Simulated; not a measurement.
LaSb:

```
La Sb
1.0
     0.00000    3.24500    3.24500
     3.24500    0.00000    3.24500
     3.24500    3.24500    0.00000
La Sb
1 1
Direct
  0.00000 0.00000 0.00000
  0.50000 0.50000 0.50000
```

Base run:

| Property | Result |
| --- | --- |
| Program | unnamed code |
| Functional | PBEsol |
| Potentials or basis | built-in PAW |
| Cutoff | 420 eV |
| Density cutoff | 1680 eV |
| k mesh | 5 × 5 × 5 |
| Occupations | fermi-dirac, width 0.05 eV |
| Spin | spin-orbit coupling, no magnetisation |

Its results: band gap on the k mesh none (metal or under the smearing width); pressure -1.1 GPa.

Q: The run is repeated on the same cell with these changes: functional from PBEsol to LDA. What comes out?

A: Band gap on the k mesh none (metal or under the smearing width); pressure -2.4 GPa.

LDA binds more tightly than PBEsol, so the same cell stands under less pressure.

Caveats: the PAW data sets come from PBE, with cores solved anew for the run's functional, which leaves a small shift of forces and pressure.

Not every run made on this cell is shown here.

Time and hardware: of two timed runs behind this (inputs of 2 atoms), the shorter needed 17 s of wall time and the longer 30 s, on 2 threads of Intel Xeon Platinum 8488C (Sapphire Rapids). The hosts were shared, so the times are rough. The program was a development build.
